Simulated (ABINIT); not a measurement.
The system is BaAlSiH.

```
Ba Si Al H
1.0
     4.33423    0.00000    0.00000
    -2.16711    3.75355    0.00000
     0.00000    0.00000    5.26255
Ba Si Al H
1 1 1 1
Direct
  0.00000 0.00000 0.00044
  0.33333 0.66667 0.54231
  0.66667 0.33333 0.46525
  0.66667 0.33333 0.13491
```

The cell comes from a database or a generator and needn't be the stable form of this composition.

```yaml
Program: ABINIT 10.8.3 (patched build)
Task: single point
Functional: PBE
Potentials_or_basis: JTH PAW PBE v2.0
Cutoff: 680 eV
k_mesh: 7 × 7 × 5
Occupations: fermi-dirac, width 0.05 eV
Spin: no spin polarisation
```

On this cell: pressure -0.1 GPa; largest force 0.050 eV/Å; band gap on the k mesh 0.83 eV, indirect (least direct gap 1.20 eV).

The same run follows on a disturbed copy (atoms moved at random, drawn with an rms of 0.05 Å):

```
Ba Si Al H
1.0
     4.33423    0.00000    0.00000
    -2.16711    3.75355    0.00000
     0.00000    0.00000    5.26255
Ba Si Al H
1 1 1 1
Direct
  0.00561 0.01163 0.99794
  0.33685 0.67172 0.53874
  0.66811 0.34204 0.46902
  0.67176 0.34962 0.13816
```

Question: What changes?

Answer: The energy moves by +1.8 meV/atom; pressure -0.1 GPa; largest force 0.217 eV/Å; band gap on the k mesh 0.78 eV, indirect (least direct gap 1.15 eV).

Forces in eV/Å, atoms in the order of the input:
```
Ba  -0.028 -0.007  0.095
Si  -0.135  0.144  0.090
Al   0.131 -0.073 -0.113
H    0.031 -0.065 -0.073
```

Stress tensor (GPa, compression positive):
```
 0.11 -0.08 -0.06
-0.08 -0.18  0.09
-0.06  0.09 -0.29
```

Caveats: this set's barium file shifts pressures by 1.5 GPa and gaps by 0.1 eV against other sets; spin-orbit coupling is left out, which moves the levels of the heavy elements; an odd mesh through Γ misses points on the zone boundary, where band edges often lie.

Of two timed runs behind this (PBE single point; inputs of 4 atoms), the shorter needed 2.6 min of wall time and the longer 8.9 min, on one thread of Intel Xeon at 2.5 GHz (Skylake/Cascade Lake). Launch command: `abinit run.abi > log 2>&1`. The hosts were shared with other jobs, which can slow a run.
